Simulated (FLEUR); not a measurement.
The system is NbRu.

```
Ru Nb
1.0
     3.18400    0.00000    0.00000
     0.00000    3.18400    0.00000
     0.00000    0.00000    3.18400
Ru Nb
1 1
Direct
  0.50000 0.50000 0.50000
  0.00000 0.00000 0.00000
```

```yaml
Program: FLEUR MaX-R8.1 (later development tree)
Task: single point
Functional: PBE
Potentials_or_basis: all-electron
Basis: FLAPW
Kmax: 3.8 1/bohr
k_mesh: 8 × 8 × 8
Occupations: fermi-dirac, width 0.05 eV
Spin: no spin polarisation
Gmax: 11.8 1/bohr
Muffin-tin_radii: Ru 2.34, Nb 2.34 bohr
lmax: Ru 10, Nb 10
Local_orbitals_a_species: Ru 5, Nb 5
Max_iterations: 60
Mixing_factor: 0.05
Mixer: Anderson
Mixer_history: 15
Density_convergence: 1e-05 me/bohr^3
```

On this cell: largest force zero by symmetry; band gap on the k mesh none (metal or under the smearing width).

The same run follows on a disturbed copy (atoms moved at random, drawn with an rms of 0.05 Å):

```
Ru Nb
1.0
     3.18400    0.00000    0.00000
     0.00000    3.18400    0.00000
     0.00000    0.00000    3.18400
Ru Nb
1 1
Cartesian
  1.6034 1.6182 1.6221
  0.0270 -0.0003 0.0030
```

Task: What changes?

Result: The energy (extrapolated to zero smearing) moves by +0.8 meV/atom; largest force 0.084 eV/Å; band gap on the k mesh none (metal or under the smearing width).

Forces in eV/Å, atoms in the order of the input:
```
Ru   0.032 -0.054 -0.055
Nb  -0.032  0.054  0.055
```

Of two timed runs behind this (PBE single point; inputs of 2 atoms), the shorter needed 58 s of wall time and the longer 19 min, on one thread of Arm Neoverse V1. Launch command: `inpgen -f crystal.txt -profile fastHighL; fleur_MPI`. The hosts were shared with other jobs, which can slow a run.
